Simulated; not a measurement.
The following input was run with an electronic-structure code.

```yaml
crystal:
  lattice:
    - [5.1487, 0.0, 0.0]
    - [0.0, 5.2023, 0.0]
    - [-0.8477618041, 0.0, 5.2551587544]
  atoms:
    - { symbol: Zr, position: [0.2762, 0.0397, 0.209] }
    - { symbol: Zr, position: [0.7238, 0.5397, 0.291] }
    - { symbol: Zr, position: [0.7238, 0.9603, 0.791] }
    - { symbol: Zr, position: [0.2762, 0.4603, 0.709] }
    - { symbol: O, position: [0.449, 0.7559, 0.4792] }
    - { symbol: O, position: [0.551, 0.2559, 0.0208] }
    - { symbol: O, position: [0.551, 0.2441, 0.5208] }
    - { symbol: O, position: [0.449, 0.7441, 0.9792] }
    - { symbol: O, position: [0.0694, 0.3315, 0.3463] }
    - { symbol: O, position: [0.9306, 0.8315, 0.1537] }
    - { symbol: O, position: [0.9306, 0.6685, 0.6537] }
    - { symbol: O, position: [0.0694, 0.1685, 0.8463] }
basis:
  ecutwfc: 500
kpoints:
  mp_grid: { grid: [6, 6, 6] }
hamiltonian:
  xc: r2scan
scf:
  occupations: { method: gaussian, width: 0.02 }
output:
  forces: true
  stress: true
  eigenvalues: true
relax:
  adjacent_minimum: "off"
  f_tol: 0.005
  max_steps: 80
  cell: { stress_tol: 0.05 }
```

Command:
```bash
dft run input.yaml --threads 2 --pin off --max-ram 5120MiB --backend cpu --events-out ev --progress --plain --runs-dir out
```

Level of theory: DFT r2SCAN, scalar-relativistic, plane waves, PAW.

Part of what the program printed, abridged (final results; tables in files aren't shown):

```
SCF 7 converged in 4 iterations: F = -21352.911449 eV  dr2 = 6.15e-11
SCF converged after 4 iterations
Free energy (F): -21352.911449 eV
Harris-Foulkes:  -21352.911449 eV  (|F-HF|=2.76e-10)
Internal energy: -21352.911449 eV  (E = F + TS)
E sigma→0 (E₀):  -21352.911449 eV
Fermi energy:    12.150777 eV
--- Per-component energies (eV) ---
  E_band       = -452.236612
  E_kinetic    = 2754.910807
  E_local      = -5100.524274  (includes V_loc(G=0)·N_el)
  E_nonlocal   = 678.155301
  E_hartree    = 1713.317218
  E_xc         = -1221.083752
  E_vxc        = -1704.188976  (∫ρ·V_xc dr)
  E_paw        = -13158.286761  (= ΣΔE_a)
  E_vpaw       = -611.213951  (= ΣTr[D̂ρ^β])
  E_aug_tail   = 0.008195  (compensation charges beyond the density's cutoff)
  E_vtau       = 103.981850  (kinetic-family band-sum trace: ∫τ·v_τ [+ j·A + Jᵃ·Aᵃ] dr)
  E_ewald      = -7018.493689
  E_core_change = -0.914494  (= ΣΔE_core)
  E_smearing   =  0.000000  (= −TS)
--- Forces (eV/Å), atoms counted from 1 ---
  atom   1  Zr     0.00187926    -0.00038670     0.00071631
  atom   2  Zr    -0.00187926    -0.00038670    -0.00071631
  atom   3  Zr    -0.00187926     0.00038670    -0.00071631
  atom   4  Zr     0.00187926     0.00038670     0.00071631
  atom   5  O     -0.00006866     0.00025693     0.00069054
  atom   6  O      0.00006866     0.00025693    -0.00069054
  atom   7  O      0.00006866    -0.00025693    -0.00069054
  atom   8  O     -0.00006866    -0.00025693     0.00069054
  atom   9  O      0.00046081     0.00009077     0.00021026
  atom  10  O     -0.00046081     0.00009077    -0.00021026
  atom  11  O     -0.00046081    -0.00009077    -0.00021026
  atom  12  O      0.00046081    -0.00009077     0.00021026
--- Stress (GPa, compression-positive) ---
        0.000309       0.000000       0.000055
        0.000000       0.004095       0.000000
        0.000057       0.000000      -0.001779
  P = ⅓ Tr σ = 0.0009 GPa (0.009 kbar)
--- Band table (eV; the first three rows and the last of 80) ---
  k-point 0: bands = ["-38.9489", "-38.8853", "-38.8782", "-38.8770", "-16.9123", "-16.8501", "-16.8398", "-16.4923", "-16.3882", "-16.3190", "-16.2604", "-16.2286", "-16.1869", "-16.1666", "-16.1168", "-16.0384", "-8.4895", "-7.5455", "-7.3641", "-7.2685", "-6.7329", "-6.6280", "-6.4044", "-6.2880", "5.0663", "5.0686", "5.5025", "5.6374", "5.6774", "6.0246", "6.7971", "6.9420", "7.2479", "7.4232", "7.5339", "7.5772", "8.1853", "8.2471", "8.2840", "8.2999", "8.4618", "8.9053", "8.9520", "9.2613", "9.4562", "9.5542", "9.8767", "10.0727", "14.6006", "14.9660", "15.2391", "15.5305", "15.5768", "15.9923", "16.1430", "16.4059", "16.4640", "17.0001", "17.1582", "17.1806"]
  k-point 1: bands = ["-38.9446", "-38.8888", "-38.8782", "-38.8778", "-16.8861", "-16.8226", "-16.7969", "-16.5206", "-16.4336", "-16.2968", "-16.2558", "-16.2496", "-16.1902", "-16.1614", "-16.1230", "-16.0850", "-8.3773", "-7.5138", "-7.3592", "-7.2375", "-6.7647", "-6.6815", "-6.4672", "-6.3179", "5.1311", "5.1984", "5.5640", "5.7137", "5.8420", "6.1170", "6.7149", "6.9348", "7.1523", "7.3195", "7.5325", "7.6881", "7.9170", "8.1038", "8.2635", "8.4444", "8.4957", "8.7415", "8.8974", "9.3021", "9.3624", "9.5256", "9.7839", "9.9701", "14.6328", "14.9691", "15.0771", "15.4950", "15.7732", "15.9942", "16.2741", "16.3613", "16.5919", "16.8056", "17.1929", "17.4829"]
  k-point 2: bands = ["-38.9326", "-38.9001", "-38.8784", "-38.8783", "-16.8098", "-16.7515", "-16.6840", "-16.5768", "-16.5451", "-16.3273", "-16.2513", "-16.2453", "-16.2082", "-16.1785", "-16.1497", "-16.1381", "-8.0760", "-7.4327", "-7.3546", "-7.3128", "-6.7997", "-6.7092", "-6.6096", "-6.4212", "5.3135", "5.5555", "5.6680", "5.8828", "6.2734", "6.4389", "6.5071", "6.7431", "6.7920", "7.3945", "7.4539", "7.5680", "7.7504", "7.8701", "8.1286", "8.3095", "8.5935", "8.6578", "8.8124", "9.0952", "9.4558", "9.5083", "9.5627", "9.7325", "14.7050", "14.9315", "15.0305", "15.2930", "16.0061", "16.0073", "16.4510", "16.4899", "16.6436", "16.7002", "17.2610", "17.5560"]
  k-point 79: bands = ["-38.9060", "-38.9060", "-38.8886", "-38.8886", "-16.8657", "-16.8657", "-16.8114", "-16.8114", "-16.2720", "-16.2720", "-16.1910", "-16.1910", "-16.1758", "-16.1758", "-16.0999", "-16.0999", "-7.8130", "-7.8130", "-7.5722", "-7.5722", "-6.5402", "-6.5402", "-6.4224", "-6.4224", "5.7867", "5.7867", "6.0764", "6.0764", "6.2592", "6.2592", "6.6376", "6.6376", "7.3473", "7.3473", "7.4196", "7.4196", "7.8526", "7.8526", "7.9607", "7.9607", "8.5807", "8.5807", "8.8682", "8.8682", "9.0610", "9.0610", "9.3920", "9.3920", "14.6772", "14.6772", "15.2200", "15.2200", "15.5980", "15.5980", "15.9422", "15.9422", "16.7896", "16.7896", "16.8044", "16.8044"]
--- Relaxed structure (6 steps of the walk, 6 accepted, 1 SCFs on fresh bases) ---
  F+E_penalty+E_count = -21352.91144866 eV   max|allowed force component| = 1.879e-3 eV/Å   (the final SCF, on the basis selected at the relaxed cell)
  cell:  # Å, volume = 141.6672 Å³
    - [5.15430115, 0.0, -0.01129104]
    - [0.0, 5.22556252, 0.0]
    - [-0.86020857, 0.0, 5.26165108]
  atoms:
    - { symbol: Zr, position: [0.27611655, 0.04213259, 0.20973314] }
    - { symbol: Zr, position: [0.72388344, 0.54213259, 0.29026685] }
    - { symbol: Zr, position: [0.72388344, 0.95786740, 0.79026685] }
    - { symbol: Zr, position: [0.27611655, 0.45786740, 0.70973314] }
    - { symbol: O, position: [0.44968075, 0.75725608, 0.47779040] }
    - { symbol: O, position: [0.55031924, 0.25725608, 0.02220959] }
    - { symbol: O, position: [0.55031924, 0.24274391, 0.52220959] }
    - { symbol: O, position: [0.44968075, 0.74274391, 0.97779040] }
    - { symbol: O, position: [0.06877807, 0.33274385, 0.34476060] }
    - { symbol: O, position: [0.93122192, 0.83274385, 0.15523939] }
    - { symbol: O, position: [0.93122192, 0.66725614, 0.65523939] }
    - { symbol: O, position: [0.06877807, 0.16725614, 0.84476060] }
```

The relaxation met its thresholds.

Time: 5.3 min on 2 threads of Arm Neoverse V2 (shared host), peak memory 1.1 GiB.